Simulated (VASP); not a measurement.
ZrBrN: relaxation of cell and atoms with RPBE+D3

ZrBrN:

```
Zr Br N
1.0
     3.61974    0.00000    0.00000
     0.00000    4.11929    0.00000
     0.00000    0.00000    9.02239
Zr Br N
2 2 2
Direct
  0.50000 0.00000 0.90199
  0.00000 0.50000 0.09801
  0.50000 0.50000 0.32986
  0.00000 0.00000 0.67014
  0.50000 0.50000 0.96949
  0.00000 0.00000 0.03051
```

The cell is a database's computed one.

| Property | Result |
| --- | --- |
| Program | VASP 6.6.1 |
| Task | relaxation of cell and atoms |
| Functional | RPBE |
| Dispersion | D3 |
| Potentials or basis | VASP PAW PBE potentials, release 64 (Zr_sv, Br, N) |
| Cutoff | 600 eV |
| k mesh | 5 × 5 × 3 |
| Occupations | fermi-dirac, width 0.05 eV |
| Spin | no spin polarisation |
| Further INCAR settings | ALGO = Normal; EDIFF = 1e-06; IBRION = 2; EDIFFG = -0.02; NSW = 60; ISIF = 3 |

```yaml
Relaxed_volume: 22.05 Å³/atom
Relaxed_cell: a = 3.636 Å, b = 4.116 Å, c = 8.837 Å, α = 90.00°, β = 90.00°, γ = 90.00°
Space_group_after_relaxing_to_0.05_Å: Pmmn (No. 59)
Energy_gained_by_relaxing: 1.5 meV/atom
Ionic_steps: 14
Pressure_after_relaxing: 0.0 GPa
Largest_force_after_relaxing: 0.010 eV/Å
Band_gap_on_the_k_mesh: 1.84 eV, direct
Dispersion_energy_per_atom: -0.288 eV
```

Forces on the atoms (eV/Å):
```
Zr   0.000  0.000 -0.010
Zr   0.000  0.000  0.010
Br   0.000  0.000 -0.007
Br   0.000  0.000  0.007
N    0.000  0.000 -0.009
N    0.000  0.000  0.009
```

Step by step:
```tsv
step	energy change (eV)	largest force (eV/Å)	pressure (GPa)	volume (Å³)
1	0.0000	0.1163	0.60	134.53
2	-0.0004	0.0671	-0.86	136.17
3	-0.0031	0.0413	-0.17	135.37
4	-0.0037	0.0429	-0.04	135.08
5	-0.0037	0.0563	0.01	134.98
6	-0.0041	0.0483	0.01	134.80
7	-0.0048	0.0934	0.02	134.24
8	-0.0051	0.0900	0.02	134.14
9	-0.0062	0.0773	0.02	133.83
10	-0.0078	0.0535	0.01	133.21
11	-0.0086	0.0386	0.03	131.97
12	-0.0087	0.0285	0.03	132.30
13	-0.0088	0.0210	-0.05	132.26
14	-0.0088	0.0103	-0.02	132.27
```

Final structure:
```
Zr Br N
1.0
     3.63641    0.00000    0.00000
     0.00000    4.11604    0.00000
     0.00000    0.00000    8.83707
Zr Br N
2 2 2
Direct
  0.50000 0.00000 0.89952
  0.00000 0.50000 0.10048
  0.50000 0.50000 0.33758
  0.00000 0.00000 0.66242
  0.50000 0.50000 0.96840
  0.00000 0.00000 0.03160
```

Levels at points of the mesh, in eV from the valence-band top:
```csv
k point,band 21,band 22,band 23,band 24,band 25,band 26,band 27,band 28
"(0.00, 0.00, 0.00)",-1.36,-1.19,-0.46,0.00,1.84,3.24,3.45,4.31
```

Run time: 13 min on 1 thread of AMD EPYC 7R43 64-Core Processor (Zen 3), with other jobs on the host, peak memory 0.28 GiB.

Caveat: the PAW data sets were made with another functional, which shifts forces and pressure a little; an odd mesh through Γ misses points on the zone boundary, where band edges often lie.
